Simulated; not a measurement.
# CdS: do energies and stresses tell the same story?

Level of theory: DFT PBE, scalar-relativistic, plane waves, PAW.

Settings: cutoff 420 eV, Γ-centred mesh 12×12×12 on the computed 2-atom cell, Gaussian smearing of 0.01 eV; no spin polarisation.

Relaxed cell: Fm-3m, a = 5.495 Å, b = 5.495 Å, c = 5.495 Å, α = 90.00°, β = 90.00°, γ = 90.00°, 2 atoms in the primitive cell. This rock-salt form isn't the usual stable structure of the compound.

Energies at zero smearing and pressures from the stress tensor, at volumes with shape and atoms relaxed:
```json
{"V (Å³/atom)": "18.251", "E − E(first) (meV/atom)": "0.00", "P (GPa)": "12.44"}
{"V (Å³/atom)": "18.874", "E − E(first) (meV/atom)": "-40.40", "P (GPa)": "8.48"}
{"V (Å³/atom)": "19.496", "E − E(first) (meV/atom)": "-66.69", "P (GPa)": "5.16"}
{"V (Å³/atom)": "20.118", "E − E(first) (meV/atom)": "-81.12", "P (GPa)": "2.36"}
{"V (Å³/atom)": "20.740", "E − E(first) (meV/atom)": "-85.56", "P (GPa)": "0.00"}
{"V (Å³/atom)": "21.362", "E − E(first) (meV/atom)": "-81.59", "P (GPa)": "-1.99"}
{"V (Å³/atom)": "21.985", "E − E(first) (meV/atom)": "-70.53", "P (GPa)": "-3.66"}
{"V (Å³/atom)": "22.814", "E − E(first) (meV/atom)": "-46.69", "P (GPa)": "-5.48"}
```

Check P = −dE/dV between neighbouring volumes, and get the bulk modulus from the pressures alone.

With 1 eV/Å³ = 160.2 GPa:
| middle V (Å³/atom) | −ΔE/ΔV (GPa) | mean P (GPa) |
| --- | --- | --- |
| 18.562 | 10.403 | 10.460 |
| 19.185 | 6.770 | 6.818 |
| 19.807 | 3.717 | 3.755 |
| 20.429 | 1.143 | 1.177 |
| 21.051 | -1.023 | -0.995 |
| 21.673 | -2.846 | -2.823 |
| 22.399 | -4.604 | -4.569 |

The two differ by 0.06 GPa at most. The mean of two end pressures misses the average over a step by about ΔV² P″/12, up to 0.06 GPa here; with that taken off 0.00 GPa remains. Around V = 20.740 Å³/atom, the two neighbours give B = −V ΔP/ΔV = 20.740 × 4.34 / 1.244 = 72.4 GPa, against B0 = 72.0 GPa from the Birch–Murnaghan fit of the energies.

Cost: 9 runs of about 0.64 core-minutes in all, on Arm Neoverse V2 (shared hosts).